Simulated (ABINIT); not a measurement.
The system is TiRh.

```xyz
2
Lattice="2.9880 0.0000 0.0000 0.0000 2.9880 0.0000 0.0000 0.0000 3.3500" Properties=species:S:1:pos:R:3 pbc="T T T"
Rh    0.0000    0.0000    0.0000
Ti    1.4940    1.4940    1.6750
```

- Program: ABINIT 10.8.3 (patched build)
- Task: relaxation of cell and atoms
- Functional: PBEsol
- Potentials or basis: JTH PAW PBE v2.0
- Cutoff: 435 eV
- k mesh: 9 × 9 × 8
- Occupations: fermi-dirac, width 0.05 eV
- Spin: no spin polarisation

At the start: pressure -6.3 GPa; volume 14.95 Å³/atom.

Question: How do energy, volume and symmetry change on relaxing?

Answer: Over 6 steps the energy falls by 13.0 meV/atom and the volume is 14.48 Å³/atom (-3.2 %); space group P4/mmm (No. 123, to 0.05 Å).

Step by step:
```csv
step,energy change (eV),largest force (eV/Å),pressure (GPa),volume (Å³)
1,0.0000,0.0000,-6.34,29.91
2,-0.0174,0.0000,-2.67,29.33
3,-0.0229,0.0000,0.47,28.89
4,-0.0241,0.0000,0.59,28.87
5,-0.0260,0.0000,0.05,28.95
6,-0.0260,0.0000,0.00,28.95
```

Final structure:
```xyz
2
Lattice="2.9246 0.0000 0.0000 0.0000 2.9246 0.0000 0.0000 0.0000 3.3849" Properties=species:S:1:pos:R:3 pbc="T T T"
Rh    0.0000    0.0000    0.0000
Ti    1.4623    1.4623    1.6925
```

Caveat: the PAW data sets were made with another functional, which shifts forces and pressure a little.

The PBEsol cell relaxation behind this (2 atoms in its input) needed 5.1 min (wall time) on one thread of Intel Xeon Platinum 8259CL (Skylake/Cascade Lake). Launch command: `abinit run.abi > log 2>&1`. The host was shared with other jobs.
